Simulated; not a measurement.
## Notes on NiAg2O2

```xyz
5
Lattice="2.8873 0.0000 0.0000 -1.4436 2.5005 0.0000 -1.4436 0.8335 7.9546" Properties=species:S:1:pos:R:3 pbc="T T T"
Ag   -1.4436    2.5005    5.0997
Ag    1.4436    0.8335    2.8549
O     0.0000    1.6670    1.0230
O     0.0000    1.6670    6.9316
Ni    0.0000    0.0000    0.0000
```

Level: HSE06, collinear spin; 420 eV; 7×7×7 Γ-centred mesh; fermi-dirac occupations (width 0.1 eV); the program, fixed geometry.

Magnetic state (reached from a saved solution, and it need not be the lowest): Ni5 up.

- Electronic structure: It is a metal, with about 1.7 states/eV a cell as the mean within 0.25 eV of the Fermi level, mostly O p (54 %) and Ni d (25 %).
- Charges: Bader charges in e: Ni +1.41, Ag +0.37, O -1.07. In the mean Ni gives up most and O takes most.
- Stress: The pressure is 7.2 GPa (compression positive), so with the atoms held at these fractions the cell would first expand. The principal stresses 5.2, 8.2, 8.2 GPa differ, so its shape would change too.
- Moments: Ni5 +1.31 μB of spin moment in Bader basins; net size 1.22 μB a cell.

Origin: a database entry at a rescaled volume. Caveats: the k mesh is coarse if the cell is a metal; the exchange threshold is loose for a stress; the SCF threshold is loose for a stress.

Time and hardware: the run behind this (5 atoms in its input) took 7.4 min (wall time) on 2 threads (processor not recorded). The program was a development build.
